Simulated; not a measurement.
# SrC2 under changes of volume

One of the cells (16.878 Å³/atom); the others are scaled copies at fixed shape and fractional positions:

```
Sr C
1.0
     2.51733    1.45338    2.30666
    -2.51733    1.45338    2.30666
     0.00000   -2.90676    2.30666
Sr C
1 2
Direct
  0.00000 0.00000 0.00000
  0.40844 0.40844 0.40844
  0.59156 0.59156 0.59156
```

The cell comes from a database or a generator and needn't be the stable form of this composition.

- Program: an electronic-structure code
- Functional: PBE
- Potentials or basis: built-in PAW
- Cutoff: 420 eV (not typed: the program's choice for these potentials)
- k mesh: 7 × 7 × 7
- Occupations: fermi-dirac, width 0.05 eV
- Spin: no spin polarisation

```csv
volume (Å³/atom),energy over the lowest point (meV/atom),pressure (GPa),gap on the mesh (eV),largest force (eV/Å)
15.866,15.78,5.7,1.72,1.613
16.203,6.16,3.5,1.76,0.982
16.541,?,?,?,?
16.878,0.00,-0.4,1.83,0.166
17.216,2.63,-2.1,1.85,0.689
17.554,8.65,-3.6,1.88,1.180
17.891,17.73,-5.0,1.91,1.641
```

Problem. What does the run at 16.541 Å³/atom give?

Solution. Energy over the lowest point 1.03 meV/atom; pressure 1.4 GPa; gap on the mesh 1.79 eV; largest force 0.390 eV/Å.

Worked out: A Birch-Murnaghan fit of order 3 (a polynomial in V^(-2/3)) to the other rows has its minimum at 16.80 Å³/atom with B0 = V·E''(V) = 89 GPa and B' = 3.8 at fixed shape and positions, which overstates the stiffness. It gives 1.04 meV/atom at 16.541 Å³/atom, against the run's 1.03, and -dE/dV = 1.4 GPa, against 1.4. A parabola through the other rows of the gap, of slope 1.63 eV per unit of ln V there, gives 1.79 eV, against the run's 1.79.

Energies are extrapolated to zero smearing.

Caveats: odd divisions of the mesh miss points on the zone boundary, where band edges often lie, so the gap on the mesh can be too wide; forces of over 1 eV/Å show positions far from the minimum, so gaps and moduli don't describe the material at rest (some runs).

A mesh can miss the band edges. Spin-orbit coupling on Sr is left out.

Cost: 7 timed runs behind this (PBE single point; inputs of 3 atoms) took 1.1 to 1.5 s of wall time each (median 1.1 s), on 2 threads of Arm Neoverse V1. Launch command: `dft run input.yaml --threads 2 --pin off --max-ram 5120MiB --backend cpu --events-out ev --progress --plain --runs-dir out`. The hosts were shared, so the times are rough. The program was a development build.
